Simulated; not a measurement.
## All-electron card of LaAlGe

```xyz
6
Lattice="-2.1680 2.1680 7.4140 2.1680 -2.1680 7.4140 2.1680 2.1680 -7.4140" Properties=species:S:1:pos:R:3 pbc="T T T"
La    0.0000    0.0000   11.1210
La    0.0000    2.1680    0.0000
Al    0.0000    0.0000    4.9273
Al    2.1680    0.0000    1.2203
Ge    0.0000    0.0000    2.4614
Ge    0.0000    2.1680    6.1684
```

Atoms are numbered in the order listed.

The cell is COD entry 4343609, as deposited and not checked against the literature; nothing was relaxed.

Spin–orbit coupling is left out, though it moves levels of the heavy atoms by tenths of an eV or more.

Levels of theory: DFT, PBE, all-electron LAPW, scalar-relativistic; DFT, PBE, PAW with the program's default frozen-core files, scalar-relativistic.

For LAPW: a Γ-centred 7×7×9 k mesh, Fermi–Dirac smearing of 0.05 eV, basis error target 0.5 meV/atom, no spin polarisation; this mesh doesn't keep the crystal's whole symmetry, which leaves small spurious terms. PAW takes a cutoff of 420 eV at this cell. The runs share mesh, smearing and spin set-up. Values come from LAPW unless marked.

```yaml
Largest_force: 0.076 eV/Å on La1
Löwdin_charges_with_0.12_e_of_the_cell_spilling_out_of_the_atomic_basis_so_their_sizes_and_signs_hang_on_that_basis: La1 0.32, Al3 -0.03, Ge5 -0.23 e
Density_of_states_at_the_Fermi_level_0.2_eV_bin: 0.06 states/eV per cell
Pressure_at_this_cell: 13.8 kbar
Volume_per_atom: 156.8 bohr³
```

Question: Give the computed value. Bader charges (from the PAW run).

Answer: La1 +1.22, Al3 +0.85, Ge5 -2.07 e.

Question: Predict this quantity. Stress xx, yy, zz (compression positive).

Answer: 1.54, 1.54, 1.06 GPa.

Question: Give the computed value. Band gap.

Answer: None at this level of theory (metallic, semimetallic, or a small gap that the functional closes).

Time and hardware: of two timed runs behind this (inputs of 6 atoms), the shorter took 55 s of wall time and the longer 3.3 min, on 2 threads (processor not recorded). The program was a development build.
